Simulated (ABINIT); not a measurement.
The system is TiSi.

```
Ti Si
1.0
     3.79895    0.00000    0.00000
     0.00000    1.80670    2.13948
     0.00000   -1.80670    2.13948
Ti Si
1 1
Cartesian
  0.0000 0.0000 0.1919
  1.8995 0.0000 2.3819
```

The cell comes from a database or a generator and needn't be the stable form of this composition.

```yaml
Program: ABINIT 10.8.3 (patched build)
Task: relaxation of cell and atoms
Functional: PBEsol
Potentials_or_basis: PseudoDojo NC SR PBEsol v0.4 stringent
Cutoff: 1143 eV
k_mesh: 5 × 8 × 8
Occupations: fermi-dirac, width 0.05 eV
Spin: no spin polarisation
```

At the start: pressure -4.3 GPa; volume 14.68 Å³/atom.

Task: Where does the relaxation end?

Result: Over 16 steps the energy falls by 10.7 meV/atom and the volume is 14.17 Å³/atom (-3.5 %); space group Cmmm (No. 65, to 0.05 Å).

The path:
| step | energy change (eV) | largest force (eV/Å) | pressure (GPa) | volume (Å³) |
| --- | --- | --- | --- | --- |
| 1 | 0.0000 | 0.0412 | -4.34 | 29.37 |
| 2 | -0.0095 | 0.0460 | -2.62 | 28.98 |
| 3 | -0.0169 | 0.0541 | 0.57 | 28.31 |
| 4 | -0.0178 | 0.0538 | 0.57 | 28.30 |
| 5 | -0.0205 | 0.0480 | 0.08 | 28.33 |
| 6 | -0.0206 | 0.0461 | 0.00 | 28.34 |
| 7 | -0.0207 | 0.0407 | -0.10 | 28.35 |
| 8 | -0.0209 | 0.0302 | -0.19 | 28.37 |
| 9 | -0.0211 | 0.0153 | -0.19 | 28.37 |
| 10 | -0.0213 | 0.0057 | -0.10 | 28.36 |
| 11 | -0.0213 | 0.0037 | -0.02 | 28.35 |
| 12 | -0.0213 | 0.0038 | 0.02 | 28.34 |
| 13 | -0.0214 | 0.0034 | 0.04 | 28.34 |
| 14 | -0.0214 | 0.0019 | 0.04 | 28.34 |
| 15 | -0.0214 | 0.0004 | 0.01 | 28.34 |
| 16 | -0.0214 | 0.0000 | 0.00 | 28.34 |

Final structure:
```yaml
crystal:
  lattice:
    - [3.77179, 0.00000, 0.00000]
    - [0.00000, 1.81398, 2.07106]
    - [0.00000, -1.81398, 2.07106]
  atoms:
    - { symbol: Ti, position: [0.00000, 0.05075, 0.05075] }
    - { symbol: Si, position: [0.50000, 0.55075, 0.55075] }
```

Cost: the PBEsol cell relaxation behind this (2 atoms in its input) took 16 min of wall time on one thread of Arm Neoverse V2. Launch command: `abinit run.abi > log 2>&1`. The host was shared with other jobs, which can slow a run.
